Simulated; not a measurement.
Crystal: LuSb.

```xyz
2
Lattice="0.0000 3.0393 3.0393 3.0393 0.0000 3.0393 3.0393 3.0393 0.0000" Properties=species:S:1:pos:R:3 pbc="T T T"
Lu    0.0000    0.0000    0.0000
Sb    3.0393    3.0393    3.0393
```

The cell is a database's computed one.

Program: an electronic-structure code. Alike in all runs: task band structure; potentials or basis built-in PAW; cell as given; smearing fermi-dirac 0.05 eV.

Task: Order these runs on this cell by their pressure, lowest first.
A. level LDA; spin SOC, no magnetisation; k mesh 6 × 6 × 6; cutoff (eV) 420
B. level RPBE; spin off; k mesh 8 × 8 × 8; cutoff (eV) 420
C. level r2SCAN; spin off; k mesh 8 × 8 × 8; cutoff (eV) 500
D. level PBEsol; spin off; k mesh 8 × 8 × 8; cutoff (eV) 420

Result: A (-5.0 GPa), D (-2.5 GPa), C (-0.1 GPa), B (2.4 GPa).

Caveats: the PAW data sets come from PBE, with cores solved anew for the run's functional, which leaves a small shift of forces and pressure.

Cost: 4 timed runs behind this (inputs of 2 atoms) took 2.2 to 17 s of wall time each, on 2 threads of Intel Xeon Platinum 8488C (Sapphire Rapids). The hosts were shared, so the times are rough. The program was a development build.
